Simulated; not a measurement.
**Relaxing ZrW₂**

Level of theory: DFT PBE, scalar-relativistic, plane waves, PAW. Cutoff 420 eV, Γ-centred k mesh, Gaussian smearing, no spin polarisation in the final step.

The start is a database structure of ZrW₂, space group Fd-3m (No. 227).

```xyz
6
Lattice="0.0000 3.8075 3.8075 3.8075 0.0000 3.8075 3.8075 3.8075 0.0000" Properties=species:S:1:pos:R:3 pbc="T T T"
Zr    3.8075    3.8075    3.8075
Zr    5.7112    5.7112    5.7112
W     0.9519    0.9519    0.9519
W     0.9519    2.8556    2.8556
W     2.8556    2.8556    0.9519
W     2.8556    0.9519    2.8556
```

Steps on the 8×8×8 mesh (6 atoms). 4 of 5 steps are shown, and the free energy counts from the last. Trial steps that were taken back and renewals of the plane-wave basis can be among the rows.

```
step  ΔF (meV/atom) V (Å³/atom) P (GPa)
   1            3.0        18.40     3.36
   2           16.0        19.37    -7.13
   3            0.1        18.70    -0.17
   5            0.0        18.68     0.00
```

A final relaxation ran on a 8×8×8 mesh. The relaxed crystal, Fd-3m (No. 227):

```cif
data_structure
_symmetry_space_group_name_H-M 'Fd-3m:1'
_symmetry_Int_Tables_number 227
_cell_length_a 7.6541
_cell_length_b 7.6541
_cell_length_c 7.6541
_cell_angle_alpha 90.000
_cell_angle_beta 90.000
_cell_angle_gamma 90.000
_cell_volume 448.42
loop_
_atom_site_label
_atom_site_type_symbol
_atom_site_symmetry_multiplicity
_atom_site_Wyckoff_symbol
_atom_site_fract_x
_atom_site_fract_y
_atom_site_fract_z
_atom_site_occupancy
Zr1 Zr 8 b 0.00000 0.00000 0.50000 1
W1 W 16 c 0.12500 0.12500 0.12500 1
```

```
Volume per atom          : 18.68 Å³
Density                  : 13.59 g/cm³
Energy over the elements : -0.14 eV/atom
Gap on the 8×8×8 mesh    : 0 eV (a metal)
```

Energies over the elements count from the elements' standard structures at the same level, with no empirical corrections.

The final run used a 8×8×8 mesh on its 6-atom cell and 0.10 eV smearing. The k mesh leaves about 4 meV/atom of noise in metals. Spin–orbit coupling is left out.

Symmetry constrained the relaxation, so the result can be a saddle point.

Cost: 2 runs of about 1 core-minutes in all, on Arm Neoverse V1 (shared hosts).